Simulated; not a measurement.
# ScIn3: do energies and stresses tell the same story?

Method: DFT PBE, scalar-relativistic, plane waves, PAW.

Cutoff 420 eV; k points 10×10×10 on the computed 4-atom cell (Γ-centred); Gaussian smearing, width 0.10 eV; no spin polarisation.

Relaxed cell: Pm-3m, a = 4.537 Å, b = 4.537 Å, c = 4.537 Å, α = 90.00°, β = 90.00°, γ = 90.00°, 4 atoms in the primitive cell. Whether it is the stable form of this composition wasn't checked.

Energies at zero smearing and pressures from the stress tensor, at volumes with shape and atoms relaxed:
```tsv
V (Å³/atom)	E − E(first) (meV/atom)	P (GPa)
20.548	0.00	9.76
21.249	-35.85	6.69
21.949	-59.18	4.06
22.650	-71.87	1.85
23.351	-75.72	-0.01
24.051	-72.14	-1.58
24.752	-62.28	-2.90
25.686	-41.02	-4.33
```

Check P = −dE/dV between neighbouring volumes, and get the bulk modulus from the pressures alone.

With 1 eV/Å³ = 160.2 GPa:
```
middle V (Å³/atom)  −ΔE/ΔV (GPa) mean P (GPa)
            20.899         8.200         8.224
            21.599         5.334         5.374
            22.300         2.903         2.955
            23.000         0.880         0.919
            23.701        -0.819        -0.793
            24.401        -2.255        -2.236
            25.219        -3.646        -3.615
```

The two differ by 0.05 GPa at most. The mean of two end pressures misses the average over a step by about ΔV² P″/12, up to 0.04 GPa here; with that taken off 0.02 GPa remains. Around V = 23.351 Å³/atom, the two neighbours give B = −V ΔP/ΔV = 23.351 × 3.42 / 1.401 = 57.1 GPa, against B0 = 56.8 GPa from the Birch–Murnaghan fit of the energies.

Cost: 9 runs of about 2.6 core-minutes in all, on Arm Neoverse V1 (shared hosts).